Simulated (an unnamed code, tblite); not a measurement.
Sr$_{2}$H$_{3}$I: GFN2-xTB, run from Python

These are simulated results from tblite 0.8.0, not measurements. The cell began as a database structure and was relaxed with r2SCAN in plane waves (unnamed code). It may be hypothetical. All runs are without spin polarisation.

Space group P-3m1 (No. 164), trigonal; conventional cell a = 4.236 Å, c = 7.674 Å, 19.88 Å³ an atom. Around Sr lie 7 H at 2.46–2.80 Å and 3 I at 3.47 Å; around H lie 6 Sr at 2.80 Å; around H lie 4 Sr at 2.46–2.47 Å and 3 I at 3.67 Å; around I lie 6 Sr at 3.47 Å and 6 H at 3.67 Å.

tblite solves periodic systems at the zone centre alone, so the script builds a cluster of 3×3×2 conventional cells (108 atoms), which folds in a coarse mesh of k points.

Input script:

```python
import json
from ase import Atoms
from ase.build import make_supercell
from ase.units import Bohr, GPa, Hartree
from tblite.interface import Calculator

atoms = Atoms(['Sr', 'Sr', 'H', 'H', 'H', 'I'],
              cell=[[4.23634803, 0.0, 0.0], [-2.11817401, 3.66878501, 0.0], [0.0, 0.0, 7.67382603]],
              scaled_positions=[[0.666666667, 0.333333333, 0.67852278], [0.333333333, 0.666666667, 0.32147722], [0.0, 0.0, 0.5], [0.666666667, 0.333333333, 0.356812509], [0.333333333, 0.666666667, 0.643187491], [0.0, 0.0, 0.0]],
              pbc=True)
cluster = make_supercell(atoms, [[3, 0, 0], [0, 3, 0], [0, 0, 2]])
calc = Calculator('GFN2-xTB', cluster.numbers, cluster.positions / Bohr, lattice=cluster.cell[:] / Bohr, periodic=cluster.pbc)
calc.set('temperature', 0.02 / Hartree)
calc.set('max-iter', 150)
res = calc.singlepoint()
levels = res.get('orbital-energies') * Hartree
nv = round(res.get('orbital-occupations').sum() / 2)
cells = len(cluster) // len(atoms)
out = {'energy_per_cell': res.get('energy') * Hartree / cells, 'homo': levels[nv - 1], 'lumo': levels[nv],
       'stress': (-res.get('virial') * Hartree / cluster.get_volume() / GPa).tolist(), 'charges': res.get('charges')[:len(atoms)].tolist(), 'electrons': 2 * nv / cells}
json.dump(out, open('results.json', 'w'))
for key, value in out.items():
    print(key, value)
```

Command: `python run.py`.

Output:

```
------------------------------------------------------------
  cycle        total energy    energy error   density error
------------------------------------------------------------
      1     -106.3370691517  -1.0645531E+02   4.0123002E-01
      2     -113.2199834504  -6.8829143E+00   2.9184469E-01
      3     -115.3309533205  -2.1109699E+00   2.0982791E-01
      4     -115.2322520203   9.8701300E-02   9.4410842E-02
      5     -115.5841029393  -3.5185092E-01   5.6902457E-02
      6     -115.6324655912  -4.8362652E-02   3.9810376E-02
      7     -113.5158639116   2.1166017E+00   1.6434661E-01
      8     -115.5785141362  -2.0626502E+00   2.7778480E-02
      9     -115.6746565859  -9.6142450E-02   2.7739187E-02
     10     -115.6972404932  -2.2583907E-02   1.2719173E-02
     11     -115.7051946324  -7.9541392E-03   3.2094693E-03
     12     -115.7054698313  -2.7519890E-04   3.7089049E-03
     13     -115.7055864193  -1.1658808E-04   3.0988084E-03
     14     -115.7056541875  -6.7768165E-05   3.1965763E-03
     15     -115.7055585847   9.5602788E-05   3.0090699E-03
     16     -115.7051846311   3.7395359E-04   2.9079037E-03
     17     -115.7056783976  -4.9376650E-04   2.4558973E-03
     18     -115.7057060278  -2.7630194E-05   2.8273216E-03
     19     -115.7057410745  -3.5046651E-05   2.5019262E-03
     20     -115.7058059298  -6.4855343E-05   1.8040680E-03
     21     -115.7058209280  -1.4998213E-05   1.5514324E-03
     22     -115.7058377913  -1.6863230E-05   1.3320980E-03
     23     -115.7058342550   3.5362269E-06   1.3928282E-03
     24     -115.7058389632  -4.7082150E-06   1.3228652E-03
     25     -115.7058658359  -2.6872646E-05   7.2201479E-04
     26     -115.7058709425  -5.1065610E-06   5.4543747E-04
     27     -115.7058719521  -1.0096563E-06   5.0960568E-04
     28     -115.7058749608  -3.0086775E-06   3.4306278E-04
     29     -115.7058762254  -1.2645668E-06   2.6398970E-04
     30     -115.7058762646  -3.9269580E-08   2.6199381E-04
     31     -115.7058761471   1.1753745E-07   2.6573173E-04
     32     -115.7058766171  -4.7005328E-07   2.2649565E-04
     33     -115.7058767399  -1.2277728E-07   2.2002740E-04
     34     -115.7058765737   1.6622509E-07   2.0989262E-04
     35     -115.7058776652  -1.0915067E-06   1.4658683E-04
     36     -115.7058779098  -2.4461906E-07   1.3170317E-04
     37     -115.7058779020   7.8510709E-09   1.3266500E-04
     38     -115.7058781354  -2.3344113E-07   1.1222856E-04
     39     -115.7058782826  -1.4722022E-07   9.4284925E-05
     40     -115.7058782769   5.7050613E-09   9.4259060E-05
     41     -115.7058782515   2.5404304E-08   9.7742963E-05
     42     -115.7058782474   4.0830770E-09   9.5574381E-05
     43     -115.7058783202  -7.2762518E-08   7.8371151E-05
     44     -115.7058783198   4.3247894E-10   7.8476683E-05
     45     -115.7058782852   3.4563058E-08   8.4784506E-05
     46     -115.7058783433  -5.8069773E-08   6.8314483E-05
     47     -115.7058783268   1.6520502E-08   7.2396639E-05
     48     -115.7058783352  -8.4383913E-09   6.6412952E-05
     49     -115.7058784186  -8.3430294E-08   3.1163658E-05
     50     -115.7058784310  -1.2340664E-08   1.8960463E-05
------------------------------------------------------------

energy_per_cell -174.91762907074352
homo -12.440048123535702
lumo -8.85338961056332
stress [[2.47607655285821, -0.0002181875006290213, 7.913660995063005e-07], [-0.00021818750062907062, 2.4758245985228564, -2.0896529773317664e-06], [7.913660994690785e-07, -2.089652977333787e-06, 1.573604115787322]]
charges [0.7491327918231467, 0.7491129103383254, -0.7620125805377147, -0.28183939813372105, -0.2818398282091974, -0.1725087302807624]
electrons 14.0
```

The cycle table is in hartree for the whole cluster, and the lines after it are in eV (the energy for one cell). The printed stress is in GPa and positive in compression, and the pressure is its mean diagonal.

GFN2-xTB gives a gap of 3.59 eV. On the same cell, plane-wave PBE (unnamed code, 12×12×4 k points and the special points) gives a gap of 2.11 eV and r2SCAN a gap of 2.65 eV; on shared hosts these took about 14 and 35 core-seconds on the 6-atom cell. Spin-orbit coupling, left out in all these runs, can cut or reorder the gap by tenths of an eV, up to about 1 eV with Pb or Bi. xTB was fitted to molecules, so gaps, charges and pressures of solids can be far off, and the gap also depends on the size of the cluster.

The same script was run on cells scaled at fixed shape and fractional coordinates:

```
volume (Å³/atom)  energy (meV/atom)  pressure (GPa, positive in compression)  gap (eV)
           17.49               29.6                                     2.16      4.24
           18.69               14.8                                     1.85      3.92
           19.88                0.0                                     2.18      3.59
           21.07              -16.4                                     2.11      3.24
           22.26              -34.6                                     3.61      2.93
```

The minimum lies beyond the largest of these volumes.

xTB was fitted mostly to molecules, and a small cluster samples few k points, so gaps, pressures and kinks along a curve can be far from a solid's.

Spin-orbit coupling is left out, which matters wherever the heavy atoms make up the band edges.
